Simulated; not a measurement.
**Relaxing SrCo₂P₂**

Theory: DFT PBE, scalar-relativistic, plane waves, PAW. Cutoff 420 eV, Γ-centred k mesh, Gaussian smearing, collinear spin, first started from parallel moments.

This is the end of a relaxation of cell and atoms.

```yaml
crystal:
  lattice:
    - [-1.89284, 1.89284, 5.80274]
    - [1.89284, -1.89284, 5.80274]
    - [1.89284, 1.89284, -5.80274]
  atoms:
    - { symbol: Sr, position: [0.00000, 0.00000, 0.00000] }
    - { symbol: Co, position: [0.75000, 0.25000, 0.50000] }
    - { symbol: Co, position: [0.25000, 0.75000, 0.50000] }
    - { symbol: P, position: [0.34875, 0.34875, 0.00000] }
    - { symbol: P, position: [0.65125, 0.65125, 0.00000] }
```

Energies over the elements count from the elements' standard structures at the same level, with no empirical corrections.

Problem. What space group does it have?

Solution. I4/mmm (No. 139). Conventional cell: a = 3.786 Å, c = 11.605 Å. Sr has 8 P at 3.20 Å and 8 Co at 3.46 Å (next Sr at 3.79 Å); Co has 4 P at 2.21 Å and 4 Co at 2.68 Å; P has 4 Co at 2.21 Å.

Problem. What is its formation energy per atom?

Solution. -0.85 eV/atom.

Problem. Is it a metal?

Solution. Yes, bands cross the Fermi level on the 14×14×14 mesh.

Problem. What net moment does it keep?

Solution. 0.16 μB per atom, with site moments up to 0.40 μB.

The final run used a 14×14×14 mesh on its 5-atom cell and 0.10 eV smearing. For metals, differences of a few meV/atom aren't resolved.

Cost: 3 runs of about 9.8 core-minutes in all, on Arm Neoverse V1 (shared hosts).